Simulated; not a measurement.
BaAl2Si2: do the settings matter for the field gradients?

This input was run with an electronic-structure code:

```yaml
crystal:
  lattice:
    - [10.1501047, 0.0, 0.0]
    - [0.0, 4.24273618, 0.0]
    - [0.0, 0.0, 10.91187713]
  atoms:
    - { symbol: Ba, position: [0.24728971, 0.25, 0.17480714] }
    - { symbol: Ba, position: [0.75271029, 0.75, 0.82519286] }
    - { symbol: Ba, position: [0.74728971, 0.25, 0.32519286] }
    - { symbol: Ba, position: [0.25271029, 0.75, 0.67480714] }
    - { symbol: Al, position: [0.60036232, 0.25, 0.04691105] }
    - { symbol: Al, position: [0.39963768, 0.75, 0.95308895] }
    - { symbol: Al, position: [0.10036232, 0.25, 0.45308895] }
    - { symbol: Al, position: [0.89963768, 0.75, 0.54691105] }
    - { symbol: Al, position: [0.54103684, 0.25, 0.61783667] }
    - { symbol: Al, position: [0.45896316, 0.75, 0.38216333] }
    - { symbol: Al, position: [0.04103684, 0.25, 0.88216333] }
    - { symbol: Al, position: [0.95896316, 0.75, 0.11783667] }
    - { symbol: Si, position: [0.97638791, 0.25, 0.65563993] }
    - { symbol: Si, position: [0.02361209, 0.75, 0.34436007] }
    - { symbol: Si, position: [0.47638791, 0.25, 0.84436007] }
    - { symbol: Si, position: [0.52361209, 0.75, 0.15563993] }
    - { symbol: Si, position: [0.35440341, 0.25, 0.45876967] }
    - { symbol: Si, position: [0.64559659, 0.75, 0.54123033] }
    - { symbol: Si, position: [0.85440341, 0.25, 0.04123033] }
    - { symbol: Si, position: [0.14559659, 0.75, 0.95876967] }
kpoints:
  mp_grid: { grid: [4, 8, 3] }
scf:
  occupations: { method: fermi_dirac, width: 0.05 }
  algorithm: density_mixing
hamiltonian:
  xc: r2scan
  pseudopotentials: { kind: paw }
output:
  forces: true
  stress: true
  populations: true
  efg:
    quadrupole_moments_barn: { Ba: 0.236, Al: 0.1466 }
    contact_densities: true
```

It converged. Of its output the block on the nuclei alone is shown, without the SCF iterations, energies, forces and stress (one atom of each set):

```
--- PAW observables at the nuclei: V_zz in 10²¹ V/m², potentials from the cell's mean, atoms counted from 1 ---
  atom   1  Ba V_zz =    -3.274628   η = 0.7147   by run symmetry: allowed   C_q = -18.6865 MHz
            electrostatic potential = -9620.674591 V   contact ρ = 2064269.965648 e/Å³
  atom   5  Al V_zz =    -0.587621   η = 0.4358   by run symmetry: allowed   C_q = -2.0830 MHz
            electrostatic potential = -1228.799529 V   contact ρ = 10067.258067 e/Å³
  atom   9  Al V_zz =    -0.955069   η = 0.6359   by run symmetry: allowed   C_q = -3.3855 MHz
            electrostatic potential = -1228.904551 V   contact ρ = 10067.257498 e/Å³
  atom  13  Si V_zz =    -0.371605   η = 0.4236   by run symmetry: allowed
            electrostatic potential = -1360.320043 V   contact ρ = 12789.733301 e/Å³
  atom  17  Si V_zz =    +0.921812   η = 0.4383   by run symmetry: allowed
            electrostatic potential = -1360.554751 V   contact ρ = 12790.170056 e/Å³
```

(1) Can these gradients be trusted, and how do they compare with a run on standard settings?

Results:

(1) As results of these settings, within the limits told below. Against the standard input the change is `scf.algorithm`: not typed → density_mixing; `hamiltonian.xc`: pbe → r2scan. A site carries the number of its first atom; V_zz in 10²¹ V/m².

```json
{"site": "Ba", "atom": "1", "V_zz standard": "-2.94", "η standard": "0.81", "V_zz here": "-3.27", "η here": "0.71"}
{"site": "Al5", "atom": "5", "V_zz standard": "-0.58", "η standard": "0.38", "V_zz here": "-0.59", "η here": "0.44"}
{"site": "Al9", "atom": "9", "V_zz standard": "-0.92", "η standard": "0.61", "V_zz here": "-0.96", "η here": "0.64"}
{"site": "Si13", "atom": "13", "V_zz standard": "-0.22", "η standard": "0.32", "V_zz here": "-0.37", "η here": "0.42"}
{"site": "Si17", "atom": "17", "V_zz standard": "0.89", "η standard": "0.42", "V_zz here": "0.92", "η here": "0.44"}
```

The largest change of V_zz is on Ba, from -2.94 to -3.27. In per cent, |V_zz| changes by +11 on Ba (all sites that start above 2). On Si13 V_xx and V_yy change places (or their axes turn by over 50°), so the two values of η hide a larger change. The cutoff that the program takes moves with it, from 420 to 500 eV. SCF iterations: 6 and 8.

On the reference run: With no gap above 0.1 eV, as in a metal, the gradients can converge slowly in k. Without spin–orbit coupling (the program notes it for Ba) the gradients can shift by some per cent, and by up to a factor of two, as the program warns. Semilocal functionals make gaps too small and can close them, so the real compound need not be a metal.

Time and hardware: of two timed runs behind this (inputs of 20 atoms), the shorter needed 50 s of wall time and the longer 87 s, on one thread of Intel Xeon 6975P-C (Granite Rapids). Launch command: `dft run input.yaml --threads 1 --pin off --max-ram 2560MiB --backend cpu --events-out ev --progress --plain --runs-dir out`. The hosts were shared, so the times are rough. The program was a development build.
